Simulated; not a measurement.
A plane-wave DFT run (scalar-relativistic PAW potentials unless the input names others): input and command.

```yaml
crystal:
  lattice:
    - [4.0125456548, 1.0e-10, 4.31696e-05]
    - [1.0e-10, 5.674596485, -1.83148e-05]
    - [20.0626110581, -28.3729863943, 20.6731106959]
  atoms:
    - { symbol: Al, position: [0.3844836089, -0.3727662734, 0.0231071597], spin: 2.0 }
    - { symbol: As, position: [0.8699419198, 0.3967712405, 0.0260154687] }
    - { symbol: Al, position: [0.3929678946, -0.3802676964, 0.1214102685] }
    - { symbol: As, position: [0.8987718122, 0.3647750351, 0.1202494822] }
    - { symbol: Al, position: [0.4110041559, -0.3972836622, 0.2178030827] }
    - { symbol: As, position: [0.9110056661, 0.3532432057, 0.2178028395] }
    - { symbol: Al, position: [0.42904076, -0.4163421683, 0.3141953381] }
    - { symbol: As, position: [0.9232328823, 0.3403123988, 0.3153569141] }
    - { symbol: Al, position: [0.4375203506, -0.4258062756, 0.4124990605] }
    - { symbol: As, position: [0.9520644746, 0.3146453933, 0.4095901872] }
    - { symbol: In, position: [0.4427288661, -0.4480736403, 0.51145769] }
    - { symbol: P, position: [0.952104098, 0.2769876181, 0.509582665] }
    - { symbol: In, position: [0.4309338036, -0.4382756032, 0.6138169165] }
    - { symbol: P, position: [0.925563082, 0.3042396123, 0.6148910872] }
    - { symbol: In, position: [0.4110039234, -0.4192777147, 0.7178027548] }
    - { symbol: P, position: [0.9110015948, 0.3178552022, 0.7178032328] }
    - { symbol: In, position: [0.3910727198, -0.3984137417, 0.8217893014] }
    - { symbol: P, position: [0.8964460136, 0.3333575944, 0.8207146536] }
    - { symbol: In, position: [0.3792818544, -0.3846237293, 0.9241477342] }
    - { symbol: P, position: [0.8699015357, 0.3591930875, 0.9260238074] }
basis:
  ecutwfc: 420
kpoints:
  mp_grid: { grid: [9, 6, 2] }
hamiltonian:
  xc: pbesol
scf:
  occupations: { method: gaussian, width: 0.02 }
  max_iter: 60
output:
  forces: true
  eigenvalues: true
  stress: true
```

```bash
dft run input.yaml --threads 2 --pin off --max-ram 5120MiB --backend cpu --events-out ev --progress --plain --runs-dir out
```

**Question.** Will this input run?

**Answer.** The program refuses it, because of a moment without spin polarisation (crystal.atoms[0].spin: not typed → 2.0). Without that key it is accepted.

Abridged log:
```
Error: inconsistent input (magnetization.spin_polarized): false but per-atom `spin:`, `per_species`, `initial_magnetization`, `magnetic_field`, or `spin_locking` is set
```